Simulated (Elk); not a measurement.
# GaP under changes of volume

One of the cells (20.240 Å³/atom); the others are scaled copies at fixed shape and fractional positions:

```
CELL_PARAMETERS angstrom
0.00000 2.72525 2.72525
2.72525 0.00000 2.72525
2.72525 2.72525 0.00000
ATOMIC_POSITIONS crystal
Ga 0.00000 0.00000 0.00000
P 0.75000 0.75000 0.75000
```

- Program: Elk 11.2.3 (patched build)
- Functional: revPBE
- Potentials or basis: APW+lo converged
- rgkmax: 10
- k mesh: 6 × 6 × 6
- Occupations: fermi-dirac, width 0.05 eV
- Spin: no spin polarisation

```tsv
volume (Å³/atom)	energy over the lowest point (meV/atom)	gap on the mesh (eV)
19.026	65.88	1.58
19.431	42.49	1.63
19.836	24.77	1.68
20.240	12.13	1.73
20.645	4.09	1.69
21.050	?	?
21.455	0.00	1.45
```

Question: What does the run at 21.050 Å³/atom give?

Answer: Energy over the lowest point 0.19 meV/atom; gap on the mesh 1.60 eV.

Worked out: A Birch-Murnaghan fit of order 3 (a polynomial in V^(-2/3)) to the other rows has its minimum at 21.27 Å³/atom with B0 = V·E''(V) = 74 GPa and B' = 4.3. It gives 0.17 meV/atom at 21.050 Å³/atom, against the run's 0.19. A parabola through the other rows of the gap, of slope -5.38 eV per unit of ln V there, gives 1.58 eV, against the run's 1.60.

Energies are extrapolated to zero smearing.

Caveats: some core charge leaks from the spheres.

A mesh can miss the band edges. Spin-orbit coupling on Ga is left out.

Timing: 7 timed runs behind this (revPBE equation of state; inputs of 2 atoms) took 77 s to 1.7 min of wall time each (median 89 s), on 4 threads of Arm Neoverse N1. The hosts were shared with other jobs.
